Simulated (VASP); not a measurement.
# BaFeO3 (Pm-3m) in VASP: further runs, part 2 of 2

VASP 6.6.1. Earlier steps stand in the parts before.

## 4. Single point, LDA, collinear spin, ferromagnetic start

INCAR reads:

```
  PREC = Accurate
  ENCUT = 500
  EDIFF = 1E-7
  ISMEAR = 0
  SIGMA = 0.05
  LREAL = F
  LASPH = T
  NELM = 100
  ALGO = Normal
  ISIF = 2
  LWAVE = F
  LCHARG = F
  ISPIN = 2
  MAGMOM = 0 3 0 0 0
  LORBIT = 11
  LMAXMIX = 4
  GGA = CA
  ADDGRID = F
```

KPOINTS reads:

```
Automatic mesh
0
Gamma
  5 5 5
```

POSCAR reads:

```
BaFeO3
1.0
    4.0200000000      0.0000000000      0.0000000000
    0.0000000000      4.0200000000      0.0000000000
    0.0000000000      0.0000000000      4.0200000000
Ba Fe O
1 1 3
Direct
    0.0175960000      0.0003770000     -0.0020020000
    0.5073000000      0.4744870000      0.4915090000
    0.5127550000     -0.0056290000      0.5148890000
    0.0303170000      0.4859940000      0.5035080000
    0.5097220000      0.4941920000     -0.0017750000
```

Potentials or basis: VASP PAW LDA potentials, release 64 (Ba_sv, Fe, O).

Launch:

```
cat potpaw_LDA.64/Ba_sv/POTCAR potpaw_LDA.64/Fe/POTCAR potpaw_LDA.64/O/POTCAR > POTCAR
mpirun -np 1 vasp_std > vasp.out
```

OUTCAR:

```text
PREC = Accurate
   ENCUT = 500
   EDIFF = 1E-7
   ISMEAR = 0
   LREAL = F
   LASPH = T
   NELM = 100
   ISIF = 2
   ISPIN = 2
   LORBIT = 11
   GGA = CA

 Found     63 irreducible k-points:

 Following reciprocal coordinates:
            Coordinates               Weight
  0.000000  0.000000  0.000000      1.000000
  0.200000  0.000000  0.000000      2.000000
  0.000000  0.200000  0.000000      2.000000
  0.000000  0.000000  0.200000      2.000000
  0.400000  0.000000  0.000000      2.000000
  0.000000  0.400000  0.000000      2.000000
   k-points           NKPTS =     63   k-points in BZ     NKDIM =     63   number of bands    NBANDS=     24
   number of dos      NEDOS =    301   number of ions     NIONS =      5
   total plane-waves  NPLWV =  27000
   dimension x,y,z NGX =    30 NGY =   30 NGZ =   30
   dimension x,y,z NGXF=    60 NGYF=   60 NGZF=   60
   ions per type =               1   1   3
   NGX,Y,Z   is equivalent  to a cutoff of  12.41, 12.41, 12.41 a.u.
   NGXF,Y,Z  is equivalent  to a cutoff of  24.81, 24.81, 24.81 a.u.
 SYSTEM =  unknown system
   PREC   = accura    normal or accurate (medium, high low for compatibility)
   ISTART =      0    job   : 0-new  1-cont  2-samecut
   ICHARG =      2    charge: 1-file 2-atom 10-const
   ISPIN  =      2    spin polarized calculation?
   LNONCOLLINEAR =      F non collinear calculations
   LSORBIT =      F    spin-orbit coupling
   LASPH  =      T    aspherical Exc in radial PAW
   ENCUT  =  500.0 eV  36.75 Ry    6.06 a.u.   7.33  7.33  7.33*2*pi/ulx,y,z
   NELM   =    100;   NELMIN=  2; NELMDL= -5     # of ELM steps
   EDIFF  = 0.1E-06   stopping-criterion for ELM
   LREAL  =      F    real-space projection
   EDIFFG = 0.1E-05   stopping-criterion for IOM
   NSW    =      0    number of steps for IOM
   IBRION =     -1    ionic relax: 0-MD 1-quasi-New 2-CG
   NFREE  =      0    steps in history (QN), initial steepest desc. (CG)
   ISIF   =      2    stress and relaxation
   ISYM   =      2    0-nonsym 1-usesym 2-fastsym
   POTIM  = 0.5000    time-step for ionic-motion
   TEBEG  =    0.0;   TEEND  =   0.0 temperature during run
   PSTRESS=    0.0 pullay stress
   NELECT =      36.0000    total number of electrons
   NUPDOWN=      -1.0000    fix difference up-down
   EMIN   =  10.00;   EMAX   =-10.00  energy-range for DOS
[... 45 lines left out ...]
 k-point     1 :       0.0000    0.0000    0.0000
  band No.  band energies     occupation
      1     -22.4489      1.00000
      2     -14.9276      1.00000
      3     -13.9204      1.00000
      4     -13.8686      1.00000
      5      -7.6813      1.00000
      6      -7.6766      1.00000
[... 151 lines left out ...]
     23       9.3283      0.00000
     24      10.4469      0.00000

 [... further k-points ...]

 spin component 2

 k-point     1 :       0.0000    0.0000    0.0000
  band No.  band energies     occupation
      1     -22.4298      1.00000
      2     -14.6087      1.00000
      3     -13.5553      1.00000
      4     -13.5117      1.00000
      5      -7.6458      1.00000
      6      -7.6421      1.00000
[... 151 lines left out ...]
     23       9.4183      0.00000
     24      10.5000      0.00000

 [... further k-points ...]

------------------------ aborting loop because EDIFF is reached ----------------------------------------

  FORCE on cell =-STRESS in cart. coord.  units (eV):
  Direction    XX          YY          ZZ          XY          YZ          ZX
  --------------------------------------------------------------------------------------
  -------------------------------------------------------------------------------------
  Total       -5.8945933     -6.0743158     -6.2280663      0.0376152      0.1099271      0.0457143
  in kB     -145.3738432   -149.8062017   -153.5980317      0.9276756      2.7110483      1.1274173
  external PRESSURE =    -149.5926922 kB  Pullay stress =       0.0000000 kB

 VOLUME and BASIS-vectors are now :
 -----------------------------------------------------------------------------
  energy-cutoff  :      500.00
  volume of cell :       64.96
      direct lattice vectors                 reciprocal lattice vectors
     4.020000000  0.000000000  0.000000000     0.248756219  0.000000000  0.000000000
     0.000000000  4.020000000  0.000000000     0.000000000  0.248756219  0.000000000
     0.000000000  0.000000000  4.020000000     0.000000000  0.000000000  0.248756219

 POSITION                                       TOTAL-FORCE (eV/Angst)
 -----------------------------------------------------------------------------------
      0.07074      0.00152      4.01195        -0.084871     -0.319674      0.025233
      2.03935      1.90744      1.97587        -0.295776      0.047459      0.166163
      2.06128      3.99737      2.06985         0.191713      0.309118     -0.395351
      0.12187      1.95370      2.02410        -0.058324      0.058114     -0.184165
      2.04908      1.98665      4.01286         0.247258     -0.095017      0.388121
 -----------------------------------------------------------------------------------
    total drift:                               -0.000841     -0.000126     -0.000402

  FREE ENERGIE OF THE ION-ELECTRON SYSTEM (eV)
  ---------------------------------------------------
  free  energy   TOTEN  =       -38.0898303285 eV

  energy  without entropy=      -38.0859004374  energy(sigma->0) =      -38.08786538

 total charge

# of ion       s       p       d       tot
------------------------------------------
    1        2.002   5.626   0.314   7.943
    2        0.377   0.546   5.958   6.881
    3        1.559   3.348   0.000   4.907
    4        1.559   3.350   0.000   4.909
    5        1.558   3.348   0.000   4.906
--------------------------------------------------
tot          7.056  16.218   6.272  29.546

 magnetization (x)

# of ion       s       p       d       tot
------------------------------------------
    1        0.002   0.010   0.007   0.020
    2        0.018   0.016   2.887   2.921
    3        0.010   0.170   0.000   0.180
    4        0.010   0.174   0.000   0.185
    5        0.010   0.166   0.000   0.176
--------------------------------------------------
tot          0.050   0.538   2.895   3.482
```

OSZICAR:

```text
N       E                     dE             d eps       ncg     rms          rms(c)
DAV:   1     0.319197890572E+03    0.31920E+03   -0.17232E+04  6048   0.152E+03
DAV:   2    -0.167131736993E+02   -0.33591E+03   -0.31573E+03  7072   0.371E+02
[... 11 lines left out ...]
DAV:  14    -0.380898030546E+02    0.20248E-03   -0.22025E-04  9232   0.224E-01    0.142E-01
DAV:  15    -0.380898392284E+02   -0.36174E-04   -0.58486E-05  8872   0.114E-01    0.990E-02
DAV:  16    -0.380898316785E+02    0.75499E-05   -0.42570E-05  8352   0.169E-01    0.469E-02
DAV:  17    -0.380898302426E+02    0.14359E-05   -0.22610E-05  9552   0.102E-01    0.101E-02
DAV:  18    -0.380898303436E+02   -0.10102E-06   -0.29236E-06  8712   0.176E-02    0.743E-03
DAV:  19    -0.380898303285E+02    0.15110E-07   -0.16801E-07  5464   0.620E-03
   1 F= -.38089830E+02 E0= -.38087865E+02  d E =-.392989E-02  mag=     3.6902
```

These settings aren't checked as converged: the numbers below hold their error.

Results:

```yaml
Free_energy: -38.0898 eV
Pressure: -15.0 GPa
Largest_force: 0.537 eV/Å
Band_gap_on_the_k_mesh: none (metal or under the smearing width)
Net_moment: 3.69 μB per cell
Site_moments: Ba +0.02; Fe +2.92; O +0.18 μB
Valence_electrons_inside_the_program's_atomic_spheres: Ba 7.94; Fe 6.88; O 4.91
```

Caveat: a cell with one magnetic atom can't hold antiferromagnetic order, which such compounds often take; semilocal functionals often make such compounds metallic where correlation or magnetic order opens a gap, which also shifts bond lengths.
